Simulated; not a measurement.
**AgO: pressure against volume**

One table from this session's results is given with a row withheld; the runs are named, their logs left out.

Computed with an electronic-structure code (DFT PBE, scalar-relativistic, unless a step's input says otherwise).

## Starting point

It takes space group F-43m (No. 216, cubic). Conventional cell: a = 4.816 Å, b = 4.816 Å, c = 4.816 Å, α = 90.00°, β = 90.00°, γ = 90.00°. Ag (site symmetry -43m) has 4 O at 2.09 Å as nearest neighbours. O (site symmetry -43m) is surrounded by 4 Ag at 2.09 Å.

As a file:

```cif
data_structure
_symmetry_space_group_name_H-M 'F-43m'
_symmetry_Int_Tables_number 216
_cell_length_a 4.8160
_cell_length_b 4.8160
_cell_length_c 4.8160
_cell_angle_alpha 90.000
_cell_angle_beta 90.000
_cell_angle_gamma 90.000
_cell_volume 111.70
loop_
_atom_site_label
_atom_site_type_symbol
_atom_site_symmetry_multiplicity
_atom_site_Wyckoff_symbol
_atom_site_fract_x
_atom_site_fract_y
_atom_site_fract_z
_atom_site_occupancy
Ag1 Ag 4 a 0.00000 0.00000 0.00000 1
O1 O 4 c 0.25000 0.25000 0.25000 1
```

The file gives the conventional cell by its symmetry; the runs use the cell typed in the input.

The geometry is a database entry used as it stands. It may stem from high pressure or temperature, or be incomplete, so it serves as a test cell.

Atoms are numbered in the order of the input: Ag1, O2.

The first run:

Input file input.yaml:

```yaml
crystal:
  lattice:
    - [0.0, 2.3671785546, 2.3671785546]
    - [2.3671785546, 0.0, 2.3671785546]
    - [2.3671785546, 2.3671785546, 0.0]
  atoms:
    - { symbol: Ag, position: [0.0, 0.0, 0.0] }
    - { symbol: O, position: [0.75, 0.75, 0.75] }
kpoints:
  mp_grid: { grid: [9, 9, 9] }
scf:
  occupations: { method: fermi_dirac, width: 0.02 }
hamiltonian:
  xc: pbe
  pseudopotentials: { kind: all_electron, lapw: { basis_error: 0.0005 } }
output:
  forces: true
  stress: true
  eigenvalues: true
```

Among the steps run: Volume × 0.95, LAPW; Volume × 0.95, PAW; Volume × 0.95, crystal datasets; Volume × 0.975, LAPW; Volume × 0.975, PAW; Volume × 1.025, LAPW; Volume × 1.025, PAW; Volume × 1.05, LAPW; Volume × 1.05, PAW; Volume × 1.05, crystal datasets.

One of the session's tables, all rows but one given; the rest of the session is left out.

It belongs to the step «The equation of state». 

| method | volume (Å³/atom) | pressure (GPa) |
| --- | --- | --- |
| LAPW | 13.265 | 27.94 |
| LAPW | 13.614 | 22.62 |
| LAPW | 13.963 | 17.98 |
| LAPW | 14.312 | 13.91 |
| LAPW | 14.661 | 10.36 |
| PAW | 13.265 | ? |
| PAW | 13.614 | 22.52 |
| PAW | 13.963 | 17.88 |
| PAW | 14.312 | 13.82 |
| PAW | 14.661 | 10.27 |
| crystal datasets | 13.265 | 27.94 |
| crystal datasets | 13.963 | 17.98 |
| crystal datasets | 14.661 | 10.36 |

Estimate the missing values for PAW, 13.265.

**Answer.** pressure (GPa): 27.83. In the column «pressure (GPa)» it lies between LAPW, 13.614 (22.62) and LAPW, 13.265 (27.94).

Limits of these values: Warnings in the runs' records: gradients without spin orbit, crystal datasets made, printed levels off, band levels unverified.

Run times: 13 timed runs behind this (inputs of 2 atoms) needed 2.3 to 26 s of wall time each (median 17 s), on one thread (processor not recorded). The program was a development build.
